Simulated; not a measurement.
Runs of the program on AcBr3. Symmetry: P6_3/m, No. 176, hexagonal system. Conventional cell: a = 8.070 Å, b = 8.070 Å, c = 4.690 Å, α = 90.00°, β = 90.00°, γ = 120.00°. Ac (site symmetry -6) has 9 Br at 3.20 to 3.22 Å as nearest neighbours. Around Br (site symmetry m) lie 3 Ac at 3.20 to 3.22 Å and 4 Br at 3.62 Å.

```csv
task,level,potentials or basis,spin,cell,k mesh,cutoff (eV),smearing,points for each segment of the path,broadening,gap on the mesh (eV),pressure (GPa),largest force (eV/Å)
single point,PBE,built-in PAW earlier set,off,as given,4 × 4 × 6,590,fermi-dirac 0.05 eV,-,-,3.98,(b),0.20
band structure,r2SCAN+rVV10,NC with PseudoDojo standard (PBE files),off,volume scaled by 1.25,4 × 4 × 6,850,fixed,10,-,(a),-,0.80
optical spectrum,r2SCAN+rVV10,built-in PAW earlier set,off,"atoms moved at random, drawn with an rms of 0.15 Å",3 × 3 × 5,590,fixed,-,0.05 eV,4.29,-,-
single point,BLYP+D4,NC,"collinear, ferromagnetic start","atoms moved at random, drawn with an rms of 0.05 Å",3 × 3 × 5,850,fermi-dirac 0.05 eV,-,-,3.97,-1.2,0.37
relaxation of cell and atoms,RPBE,built-in PAW earlier set,"SOC, no magnetisation",relaxed,4 × 4 × 6,590,fermi-dirac 0.05 eV,-,-,4.02,0.0,-
```

Question: Estimate the missing entries.

Answer: (a) 4.40; (b) 0.7.

Caveats: spin-orbit coupling is left out, which moves the levels of the heavy elements (some runs); the magnetic or orbital state may not be the lowest (some runs); the potentials were made for another functional, which shifts forces and pressure (some runs); odd divisions of the mesh miss points on the zone boundary, where band edges often lie, so the gap on the mesh can be too wide (some runs); the PAW data sets come from PBE, with cores solved anew for the run's functional, which leaves a small shift of forces and pressure (some runs); the meta-GGA runs on potentials made for a GGA (some runs); the rVV10 pressure on norm-conserving files is uncertain (some runs).

A k mesh can miss the band edges, and rows without SOC leave out spin-orbit coupling on Ac, Br.

Time and hardware: 5 timed runs behind this (inputs of 8 atoms) took 11 s to 19 min of wall time each (median 1.8 min), on 4 threads of Arm Neoverse V1. Among them: PBE single point, 11 s; BLYP+D4 single point, 1.8 min; RPBE cell relaxation with spin-orbit coupling, 5.3 min. Launch command: `dft run input.yaml --threads 4 --pin off --max-ram 10240MiB --backend cpu --events-out ev --progress --plain --runs-dir out`. Each time covers all that its run computed. The hosts were shared, and the program was a development build.
